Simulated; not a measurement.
Si: comparing deformations

Theory: DFT LDA, scalar-relativistic, plane waves, PAW. The runs took a 420 eV cutoff, a Γ-centred 22×22×22 mesh and Gaussian smearing (0.15 eV). No spin polarisation. Energies are free energies at this smearing, counted from the undisturbed cell; pressure is positive in compression.

The undisturbed cell (as given, not relaxed at this level; it stands at -0.3 GPa; this form isn't the usual structure):

```
CELL_PARAMETERS angstrom
-1.62691 1.62691 1.32033
1.62691 -1.62691 1.32033
1.62691 1.62691 -1.32033
ATOMIC_POSITIONS crystal
Si 0.00000 0.00000 0.00000
```

The cell is strained by ε times a Voigt pattern (xx, yy, zz, yz, xz, xy; engineering shear) with fractional coordinates fixed. τ = (1/V0) dE/dε comes from the stress tensor. Of each scan, only the three points used here are listed.

| pattern | ε | τ (GPa) |
| --- | --- | --- |
| (1, -1, 0, 0, 0, 0) | -0.0187 | -3.27 |
| (1, -1, 0, 0, 0, 0) | 0.0000 | 0.00 |
| (1, -1, 0, 0, 0, 0) | 0.0187 | 3.27 |
| (0, 0, 0, 0, 0, 1) | -0.0187 | -1.47 |
| (0, 0, 0, 0, 0, 1) | 0.0000 | 0.00 |
| (0, 0, 0, 0, 0, 1) | 0.0187 | 1.47 |
| (1, 1, 0, 0, 0, 0) | -0.0150 | -6.76 |
| (1, 1, 0, 0, 0, 0) | 0.0000 | 0.11 |
| (1, 1, 0, 0, 0, 0) | 0.0150 | 5.77 |
| (0, 0, 1, 0, 0, 0) | -0.0150 | -1.90 |
| (0, 0, 1, 0, 0, 0) | 0.0000 | 0.69 |
| (0, 0, 1, 0, 0, 0) | 0.0150 | 3.06 |

Problem. Which constants do the scans give, and which deformation costs least for the same size of strain tensor?

Solution. The slope dτ/dε at zero (parabola through three points) is pᵀCp: (1, -1, 0, 0, 0, 0) gives C11 + C22 − 2 C12 = 175 GPa; (0, 0, 0, 0, 0, 1) gives C66 = 79 GPa; (1, 1, 0, 0, 0, 0) gives C11 + C22 + 2 C12 = 418 GPa; (0, 0, 1, 0, 0, 0) gives C33 = 166 GPa. The size of the strain tensor, ε:ε, is ε² times 2.0, 0.5, 2.0, 1.0. Per unit of it the stiffnesses are 87, 157, 209, 166 GPa, so (1, -1, 0, 0, 0, 0) is the softest of these: at ε:ε = (1 %)² the quadratic term costs 0.38 meV/atom against 0.91 for the stiffest.

In a metal these slopes depend on the k mesh and the smearing.

Cost: 41 of the runs behind this (LDA single point) took 2.3 to 27 s of wall time each (median 2.6 s), on one thread of Intel Xeon 6975P-C (Granite Rapids) or Intel Xeon at 2.7 GHz. Launch command: `dft run input.yaml --threads 1 --pin off --max-ram 2560MiB --backend cpu --events-out ev --progress --plain --runs-dir out`. The hosts were shared with other jobs. The program was a development build.
